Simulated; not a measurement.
# MnSb (P6_3/mmc): settings compared

The runs below take MnSb through relaxation of cell and atoms, with LDA, RPBE, revPBE.

Everything below comes from runs of the program. Logs are shortened: lines on timing, memory, paths and dates and some standing lists are left out, and cuts for length are marked.

## 1. The structure

It takes space group P6_3/mmc (No. 194, hexagonal). The conventional cell has a = 4.150 Å, b = 4.150 Å, c = 5.780 Å, α = 90.00°, β = 90.00°, γ = 120.00°. Sb (site symmetry -6m2) has 6 Mn at 2.80 Å as nearest neighbours. Mn (site symmetry -3m) is surrounded by 6 Sb at 2.80 Å and 2 Mn at 2.89 Å.

## 2. Relaxation of cell and atoms, LDA, collinear spin, ferromagnetic start

File input.yaml:

```yaml
crystal:
  lattice:
    - [4.15, 0.0, 0.0]
    - [-2.075, 3.5940054257, 0.0]
    - [0.0, 0.0, 5.78]
  atoms:
    - { symbol: Sb, position: [0.6666666667, 0.3333333333, 0.75] }
    - { symbol: Sb, position: [0.3333333333, 0.6666666667, 0.25] }
    - { symbol: Mn, position: [0.0, 0.0, 0.5], spin: 4.0 }
    - { symbol: Mn, position: [0.0, 0.0, 0.0], spin: 4.0 }
hamiltonian:
  xc: lda
  pseudopotentials: { kind: paw }
magnetization:
  spin_polarized: true
kpoints:
  mp_grid: { grid: [7, 7, 5] }
scf:
  occupations: { method: fermi_dirac, width: 0.05 }
output:
  forces: true
  stress: true
relax:
  f_tol: 0.01
  max_steps: 40
  cell: { stress_tol: 0.05 }
```

Potentials or basis: built-in PAW.

The run is started by

```bash
$ dft run input.yaml --threads 2 --pin off --max-ram 5632MiB --backend cpu --events-out ev --progress --plain --runs-dir out
```

What it wrote:

```text
Warning: RAYON_NUM_THREADS=2 ignored (pool sized by the plan → 2); use --threads N
Engine: dft, x86_64-unknown-linux-gnu
Pseudopotentials: kind: paw
Pseudopotential: Sb, paw, valence charge 15, recommended cutoff 420 eV (normal), Sb.paw
Pseudopotential: Mn, paw, valence charge 15, recommended cutoff 420 eV (normal), Mn.paw
Functional definition: SPW92
  exchange = slater_x
  correlation = pw_c
Crystal: 4 atoms, lattice volume = 86.209 Å³
Basis set: ecut = 420 eV, 1657 PW (Γ)
Bands: 41, of which v1, the nominal top of the filled ones, is band 30 counted from 1 (29 counted from 0)
Symmetry: 24 space group operations
Space group: P63/mmc (ITA 194), of the structure as read, at distance tolerance 4.4e-5 Å
Magnetic group: BNS 194.263 (UNI 1493), of the structure as read, at distance tolerance 4.4e-5 Å
k-points: 24 of 245
Non-local potential: Sb, projectors of the file, l = 0: 2, l = 1: 2, l = 2: 2, l = 3: 2
Non-local potential: Mn, projectors of the file, l = 0: 3, l = 1: 2, l = 2: 3, l = 3: 1
PAW form: soft (Blöchl's): semilocal exchange-correlation on the pseudo side does not see the compensation charge
PAW frozen core: Sb, regenerated for the run's functional, and the local potential with it (the file was generated under x = pbe(κ = 0.804, μ = 0.2195149727645171), c = pbe(β = 0.06672455060314922))
PAW frozen core: Mn, regenerated for the run's functional, and the local potential with it (the file was generated under x = pbe(κ = 0.804, μ = 0.2195149727645171), c = pbe(β = 0.06672455060314922))
PAW one-centre angular grid: Sb, 590 points (default); XC on 64 Gauss nodes
PAW one-centre angular grid: Mn, 590 points (default); XC on 64 Gauss nodes
Initial density: superposition of atomic densities (chi_scale 0.1, normalization cell)
Starting moments: Σ|m| = 8 μB on 2 of 4 sites
Initial wavefunctions: pseudopotential atomic-orbital guess
Functional: x = slater, c = lda
iter 1 solved again at ethr=7.23e-4 eV; its pass at ethr=3.10e-3 eV (dr2=4.34e-1 eV) is discarded
SCF iter   1: F=—  HF=-20352.035368 eV  |F-HF|=—  |Δ(HF+E_count)|=         —  Δρ=1.56e-2 (↑1.18e-2 ↓1.56e-2)  dr2=4.41e-1  dr2_m=7.53e-2  M=7.189 μB ∫|m|=7.812 μB  β_m=0.30  ethr=7.23e-4  ⟨swp⟩=1.5  Hψ=10327  notcnv=0
Mixer restart at iter 1: flushing history
preconditioner: auto → Kerker (q_TF=auto, 2.568 Å⁻¹)  [metal: Δε(μ)=0.047 eV  Ē_g=7.402 eV  σ=0.050 eV  W_gap=0.22  n_scr=22 (ndim 8)  ℏωp=19.6 eV  f_vac=0.000  D(μ)=1.99/eV (n_scr^D=8)]
spin=Collinear: Kerker preconditioning applied to the charge; magnetization (m = ρ↑ − ρ↓) channel mixes plain (no charge-response kernel on spin).
[... 116 lines left out ...]
SCF 7 converged in 11 iterations: F = -20353.874562 eV  dr2 = 1.22e-14
relax step   7: F+E_penalty+E_count = -20353.87456185 eV  Δ(F+E_penalty+E_count) = +3.906e-3 eV  max|allowed force component| = 7.286e-17 eV/Å  Δτ_max = 0.0000 Å  P = -0.022 GPa  Ω = 70.441 Å³  stress off target by 2.78e-2 GPa  SCF on the basis re-selected at this cell (its energy is not comparable with the rows above)  (11 SCF iters)
basis re-selected at this cell: Δ(F+E_penalty+E_count) = +3.906e-3 eV, ΔP = -0.018 GPa vs the last step (what re-selecting the basis moved, of the pressure what is left beyond the Pulay correction that the steps carried, after the strain that the cell walked since its last selection, with what the two solves' SCF thresholds leave and, on support functions, any second-order correction that the steps lacked; it is no measure of the basis error at this ecutwfc). The dense FFT grid was sized anew with the basis: this SCF ran on 27×27×36 points, the steps before it on 30×30×40, so part of this shift can come from that change (see relax.cell in the input reference). This SCF's stress stands 2.78e-2 GPa from its target on what of the cell is left free (relax.cell.stress_tol is 5.00e-2 GPa) and its largest allowed force component is 7.29e-17 eV/Å (relax.f_tol is 1.00e-2 eV/Å): within both
WARN: an SCF from antiferromagnetic starting moments (0.00, 0.00, -4.00, 4.00 Bohr magnetons, atom by atom) was not made, by what the run has read of turns of its moments that order reads lower: the deck asks for what bars it, or types moments that do (magnetization.spin_polarized, in the input reference, names some of the keys), or the run goes by scf.lower_state_search: light, the default, which as a rule tries one only behind a close that has lost an order of both signs, or on which an open d or half-filled 4f shell of a PAW file has lost a moment that was set nearer to Hund's than to what is left; or, under a Hubbard U, one that names an f shell that the input leaves bare beside given moments, or a larger moment for a shell of low spin that is given one. standard, with a start from the atoms, tries one behind each close (in a relaxation, ahead of its steps or at their end). To set out from that order, type those moments (crystal.atoms[].spin; where shells were raised to Hund's moment, beside crystal.symmetry.detect: false) under scf.lower_state_search: light. The bands of the close that named these starting moments, or of the one ahead of a search that led to it (under cold or Methfessel-Paxton smearing those of the Gaussian ahead of it) read a cost of -12.18 meV for the turn to them, carried on from a small turn (-12.18 by the pairs of d shells alone)
SCF converged after 11 iterations
Magnetization: 4.6683 μB (32.3341 up, 27.6659 down)
Absolute magnetization: 5.1564 μB (∫|ρ↑−ρ↓|, with the PAW one-centre terms)
Spin contamination: 0.1211 ħ² per cell (⟨S²⟩ above its minimum at these occupations)
Per-site moments (μB) at R_I (Å): [(-0.0676008110580917, 1.0812003194036512), (-0.06760081105809203, 1.0812003194036512), (2.328040961165716, 1.0812003194036512), (2.3280409611657134, 1.0812003194036512)]
Free energy (F): -20353.874562 eV
Harris-Foulkes:  -20353.874562 eV  (|F-HF|=0.00e0)
Internal energy: -20353.833461 eV  (E = F + TS)
E sigma→0 (E₀):  -20353.854012 eV
Entropy (-TS):   -0.041101 eV (-10.275 meV/atom)
Fermi energy:    15.059621 eV
--- Per-component energies (eV) ---
  E_band       = -651.406983
  E_kinetic    = 1040.643923
  E_local      = -6738.677833  (includes V_loc(G=0)·N_el)
  E_nonlocal   = 1234.060489
  E_hartree    = 2953.986976
  E_xc         = -505.771818
  E_vxc        = -490.967213  (∫ρ·V_xc dr)
  E_paw        = -11347.572515  (= ΣΔE_a)
  E_vpaw       = -1604.440283  (= ΣTr[D̂ρ^β])
  E_aug_tail   = -0.000025  (compensation charges beyond the density's cutoff)
  E_ewald      = -6992.388212
  E_core_change = 1.885553  (= ΣΔE_core)
  E_smearing   = -0.041101  (= −TS)
  E_closure    = -0.000000  (closes the sum)
  Σ components = -20353.874562   (vs F -20353.874562, Δ=0.00e0)
--- Forces (eV/Å), atoms counted from 1 ---
  atom   1  Sb     0.00000000    -0.00000000    -0.00000000
  atom   2  Sb     0.00000000     0.00000000     0.00000000
  atom   3  Mn     0.00000000    -0.00000000     0.00000000
  atom   4  Mn    -0.00000000     0.00000000     0.00000000
  max |Σ_I F_I| component: 9.25e-18 eV/Å
--- Stress (GPa, compression-positive) ---
       -0.018519       0.000000       0.000000
        0.000000      -0.018519      -0.000000
        0.000000      -0.000000      -0.027786
  P = ⅓ Tr σ = -0.0216 GPa (-0.216 kbar)
--- Relaxed structure (6 steps of the walk, 6 accepted, 1 SCFs on fresh bases) ---
  F+E_penalty+E_count = -20353.87456185 eV   max|allowed force component| = 7.286e-17 eV/Å   (the final SCF, on the basis selected at the relaxed cell)
  cell:  # Å, volume = 70.4406 Å³
    - [3.916162497219361, 1.2061808676508897e-34, 0.0]
    - [-1.9580812486096806, 3.391496207939873, 0.0]
    - [0.0, 0.0, 5.303601862273075]
  atoms:
    - { symbol: Sb, position: [0.6666666666666666, 0.3333333333333333, 0.75] }
    - { symbol: Sb, position: [0.3333333333333333, 0.6666666666666667, 0.25] }
    - { symbol: Mn, position: [6.964264792002636e-34, 5.6657390281660024e-34, 0.5] }
    - { symbol: Mn, position: [7.428174613070217e-34, 7.719918301432099e-34, 6.660863491026221e-35] }
```

It took 42 s on 2 threads of Intel Xeon Platinum 8259CL at 2.50GHz (Skylake/Cascade Lake), shared host; peak memory 0.53 GiB.

Results:

| Item | Value |
| --- | --- |
| Free energy | -20353.8746 eV |
| Relaxed volume | 17.61 Å³/atom |
| Relaxed cell | a = 3.916 Å, b = 3.916 Å, c = 5.304 Å, α = 90.00°, β = 90.00°, γ = 120.00° |
| Space group after relaxing (to 0.05 Å) | P6_3/mmc (No. 194) |
| Energy gained by relaxing | 162.0 meV/atom |
| Ionic steps | 7 |
| Pressure after relaxing | 0.0 GPa |
| Net moment | 4.67 μB per cell |
| Absolute moment | 5.16 μB per cell |
| Site moments | Sb -0.07; Mn +2.33 μB |

The path:
```tsv
step	energy change (eV)	largest force (eV/Å)	volume (Å³)
1	0.0000	0.0000	86.21
2	-0.5681	0.0000	75.10
3	-0.6071	0.0000	67.35
4	-0.6510	0.0000	70.78
5	-0.6518	0.0000	70.40
6	-0.6518	0.0000	70.44
7	-0.6479	0.0000	70.44
```

Final structure:
```yaml
crystal:
  lattice:
    - [3.91616, 0.00000, 0.00000]
    - [-1.95808, 3.39150, 0.00000]
    - [0.00000, 0.00000, 5.30360]
  atoms:
    - { symbol: Sb, position: [0.66667, 0.33333, 0.75000] }
    - { symbol: Sb, position: [0.33333, 0.66667, 0.25000] }
    - { symbol: Mn, position: [0.00000, 0.00000, 0.50000] }
    - { symbol: Mn, position: [0.00000, 0.00000, 0.00000] }
```

Caveat: the volume moved by over 15 %; the magnetic or orbital state may not be the lowest; the plane-wave basis is chosen anew once the cell has moved, so the energies of steps on either side of that aren't comparable; the volume moved by -18 % from the deposited cell, more than functionals usually miss; only a ferromagnetic start was run, and an antiferromagnetic order may lie lower in energy; the PAW data sets come from PBE, with cores solved anew for the run's functional, which leaves a small shift of forces and pressure. Spin-orbit coupling is left out, which matters for the levels of Sb.

## 3. Relaxation of cell and atoms, RPBE, collinear spin, ferromagnetic start

input.yaml: that of step 2 with these lines changed.

```diff
@@ -11,3 +11,3 @@
 hamiltonian:
-  xc: lda
+  xc: rpbe
   pseudopotentials: { kind: paw }
```

Potentials or basis: built-in PAW.

The run is started by

```bash
$ dft run input.yaml --threads 2 --pin off --max-ram 5632MiB --backend cpu --events-out ev --progress --plain --runs-dir out
```

What it wrote:

```text
Warning: RAYON_NUM_THREADS=2 ignored (pool sized by the plan → 2); use --threads N
[... 4 set-up lines as earlier in the session ...]
Functional definition: RPBE
  parameter kappa = 0.804
  parameter beta = 0.06672455060314922
  exchange = rpbe_x(kappa = kappa, mu = beta*pi^2/3)
  correlation = pbe_c(beta = beta)
Crystal: 4 atoms, lattice volume = 86.209 Å³
Basis set: ecut = 420 eV, 1657 PW (Γ), exchange–correlation on 60×60×80 points (8 copies of the dense FFT grid, shifted against one another)
Bands: 41, of which v1, the nominal top of the filled ones, is band 30 counted from 1 (29 counted from 0)
[... 2 set-up lines as earlier in the session ...]
Magnetic group: BNS 194.263 (UNI 1493), of the structure as read, at distance tolerance 4.4e-5 Å
k-points: 24 of 245
[... 1 set-up line as earlier in the session ...]
[... 106 lines left out ...]
  E_vxc        = -479.015887  (∫ρ·V_xc dr)
  E_paw        = -11790.017336  (= ΣΔE_a)
  E_vpaw       = -1604.749487  (= ΣTr[D̂ρ^β])
  E_aug_tail   = -0.000021  (compensation charges beyond the density's cutoff)
  E_ewald      = -6560.713299
  E_core_change = -0.119018  (= ΣΔE_core)
  E_smearing   = -0.018533  (= −TS)
  E_closure    = -0.000000  (closes the sum)
  Σ components = -20793.580711   (vs F -20793.580711, Δ=0.00e0)
--- Forces (eV/Å), atoms counted from 1 ---
  atom   1  Sb    -0.00000000     0.00000000     0.00000000
  atom   2  Sb     0.00000000    -0.00000000     0.00000000
  atom   3  Mn     0.00000000    -0.00000000     0.00000000
  atom   4  Mn    -0.00000000    -0.00000000    -0.00000000
  max |Σ_I F_I| component: 3.47e-18 eV/Å
--- Stress (GPa, compression-positive) ---
       -0.008033       0.000000       0.000000
        0.000000      -0.008033       0.000000
        0.000000       0.000000       0.002555
  P = ⅓ Tr σ = -0.0045 GPa (-0.045 kbar)
--- Relaxed structure (3 steps of the walk, 3 accepted, 2 SCFs on fresh bases) ---
  F+E_penalty+E_count = -20793.58071144 eV   max|allowed force component| = 1.995e-17 eV/Å   (the final SCF, on the basis selected at the relaxed cell)
  cell:  # Å, volume = 85.3632 Å³
    - [4.159191150691294, 1.2061808676508897e-34, 0.0]
    - [-2.079595575345647, 3.6019651956940915, 0.0]
    - [0.0, 0.0, 5.697998107457095]
  atoms:
    - { symbol: Sb, position: [0.6666666666666667, 0.3333333333333333, 0.7499999999999999] }
    - { symbol: Sb, position: [0.3333333333333333, 0.6666666666666667, 0.25] }
    - { symbol: Mn, position: [-2.542681118333385e-36, -3.795766048426486e-35, 0.5] }
    - { symbol: Mn, position: [4.4784163424832843e-35, 3.349205336846896e-35, 8.444035544315116e-36] }
```

Run time: 29 s. Hardware: 2 threads of Intel Xeon Platinum 8259CL at 2.50GHz (Skylake/Cascade Lake), shared host; peak memory 0.55 GiB.

Results:

| Property | Result |
| --- | --- |
| Free energy | -20793.5807 eV |
| Relaxed volume | 21.34 Å³/atom |
| Relaxed cell | a = 4.159 Å, b = 4.159 Å, c = 5.698 Å, α = 90.00°, β = 90.00°, γ = 120.00° |
| Space group after relaxing (to 0.05 Å) | P6_3/mmc (No. 194) |
| Energy gained by relaxing | 1.0 meV/atom |
| Ionic steps | 5 |
| Pressure after relaxing | 0.0 GPa |
| Net moment | 6.73 μB per cell |
| Absolute moment | 7.64 μB per cell |
| Site moments | Sb -0.13; Mn +3.45 μB |

The path:
| step | energy change (eV) | largest force (eV/Å) | volume (Å³) |
| --- | --- | --- | --- |
| 1 | 0.0000 | 0.0000 | 86.21 |
| 2 | -0.0043 | 0.0000 | 85.31 |
| 3 | -0.0040 | 0.0000 | 85.31 |
| 4 | -0.0040 | 0.0000 | 85.36 |
| 5 | -0.0040 | 0.0000 | 85.36 |

Final structure:
```xyz
4
Lattice="4.1592 0.0000 0.0000 -2.0796 3.6020 0.0000 0.0000 0.0000 5.6980" Properties=species:S:1:pos:R:3 pbc="T T T"
Sb    2.0796    1.2007    4.2735
Sb    0.0000    2.4013    1.4245
Mn    0.0000    0.0000    2.8490
Mn    0.0000    0.0000    0.0000
```

Caveat: the plane-wave basis is chosen anew once the cell has moved, so the energies of steps on either side of that aren't comparable; only a ferromagnetic start was run, and an antiferromagnetic order may lie lower in energy; the PAW data sets come from PBE, with cores solved anew for the run's functional, which leaves a small shift of forces and pressure.

[end of part 1 of 2]
